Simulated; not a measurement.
## TiPd3 under changes of volume

One of the cells (13.936 Å³/atom); the others are scaled copies at fixed shape and fractional positions:

```
Pd Ti
1.0
     3.82000    0.00000    0.00000
     0.00000    3.82000    0.00000
     0.00000    0.00000    3.82000
Pd Ti
3 1
Direct
  0.50000 0.50000 0.00000
  0.50000 0.00000 0.50000
  0.00000 0.50000 0.50000
  0.00000 0.00000 0.00000
```

- Program: an electronic-structure code
- Functional: PBEsol
- Potentials or basis: all-electron LAPW, scalar-relativistic
- Cutoff: 278 eV (chosen from the basis error)
- Basis error allowed: 0.001 eV/atom
- k mesh: 7 × 7 × 7
- Occupations: fermi-dirac, width 0.05 eV
- Spin: no spin polarisation

```tsv
volume (Å³/atom)	energy over the lowest point (meV/atom)	pressure (GPa)
13.100	100.81	26.3
13.378	61.05	19.6
13.657	32.21	13.7
13.936	?	?
14.214	2.69	3.7
14.493	0.00	-0.5
14.772	4.20	-4.2
```

What does the run at 13.936 Å³/atom give?

Energy over the lowest point 13.11 meV/atom; pressure 8.4 GPa.

Worked out: A Birch-Murnaghan fit of order 3 (a polynomial in V^(-2/3)) to the other rows has its minimum at 14.46 Å³/atom with B0 = V·E''(V) = 208 GPa and B' = 5.1. It gives 13.08 meV/atom at 13.936 Å³/atom, against the run's 13.11, and -dE/dV = 8.4 GPa, against 8.4.

Energies are extrapolated to zero smearing.

Cost: 7 timed runs behind this (PBEsol single point; inputs of 4 atoms) took 11 to 12 s of wall time each (median 12 s), on 2 threads of Intel Xeon Platinum 8488C (Sapphire Rapids). Launch command: `dft run input.yaml --threads 2 --pin off --max-ram 8192MiB --backend cpu --events-out ev --progress --plain --runs-dir out`. The hosts were shared, and the program was a development build.
